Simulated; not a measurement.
**Strain response of MoPd2**

The calculation used DFT PBE, scalar-relativistic, plane waves, PAW. (420 eV cutoff, 12×10×4 k-mesh, Gaussian smearing of 0.10 eV, no spin polarisation)

Reference structure (relaxed):

```
Mo Pd
1.0
     2.76235    0.00000    0.00000
     0.00000    3.96928    0.00000
     0.00000    0.00000    8.27151
Mo Pd
2 4
Direct
  0.00000 0.00000 0.00000
  0.50000 0.50000 0.50000
  0.50000 0.50000 0.83482
  0.00000 0.00000 0.66518
  0.00000 0.00000 0.33482
  0.50000 0.50000 0.16518
```

Deformation: all cell vectors scaled alike, the atoms relaxed, all within the symmetry that the strain leaves. Energies are extrapolated to zero smearing. Stress is positive in compression, on the Cartesian axes of the cell above. On this cell's mesh the reference holds a stress of up to 0.21 GPa.

Strains computed: -4.5, -3.0, -1.5, +1.5, +3.0, +4.5 %.

Task: At which strain does the energy stand 95.4 meV/atom over the relaxed crystal with σxx = 25.34, σyy = 25.30, σzz = 25.38 GPa?

Result: -3.0 %.

Wall time of the runs with 6 atoms in the input, where recorded: PBE single point, 27 s; PBE relaxation (6 runs), 40 to 50 s each. They ran on one thread (processor not recorded). The times give a sense of scale, and aren't a controlled comparison. The program was a development build.
